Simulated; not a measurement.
Could BW exist in this structure?

Plane-wave DFT with scalar-relativistic PAW potentials. The crystal relaxes under PBE to Cmcm with a = 3.179 Å, b = 8.509 Å, c = 3.102 Å, 10.49 Å³/atom. No spin polarisation. Whether it is the stable form of this composition wasn't checked.

```cif
data_structure
_symmetry_space_group_name_H-M 'Cmcm'
_symmetry_Int_Tables_number 63
_cell_length_a 3.1794
_cell_length_b 8.5094
_cell_length_c 3.1022
_cell_angle_alpha 90.000
_cell_angle_beta 90.000
_cell_angle_gamma 90.000
_cell_volume 83.93
loop_
_atom_site_label
_atom_site_type_symbol
_atom_site_symmetry_multiplicity
_atom_site_Wyckoff_symbol
_atom_site_fract_x
_atom_site_fract_y
_atom_site_fract_z
_atom_site_occupancy
B1 B 4 c 0.00000 0.43901 0.75000 1
W1 W 4 c 0.00000 0.14456 0.75000 1
```

Problem. Test it against the elements, against displacements at the zone centre and against strain.

Solution.
- Energy over the elements: -0.359 eV/atom (PBE, standard states in the same functional, gases uncorrected)
- Optical modes at Γ: all 9 real, 151 to 650 cm⁻¹ (PBE, no gap at this level, so no LO-TO term)
- Least eigenvalue of the elastic tensor: 207 GPa (PBE, smearing 0.15 eV on a cell relaxed with it; where the run has no gap this value hangs on mesh and smearing)

It passes all three tests. So it is a local minimum against everything tried and bound against the elements. Modes at other wave vectors, other structures and decomposition into other compounds weren't tested here.

Spin-orbit coupling is left out, which matters for the bands of heavy elements.

Run times: 5 timed runs behind this took 0.82 s to 30 min of wall time each (median 2.1 min), on 1 to 8 threads of Arm Neoverse V1 or Arm Neoverse V2 (where recorded). Among them: PBE cell relaxation (4 atoms), 2.1 min on one thread; PBE phonon run, 4.6 min on one thread; PBE elastic-constant run (4 atoms), 30 min on one thread. This isn't a like-for-like benchmark. Some hosts were shared with other jobs. The program was a development build.
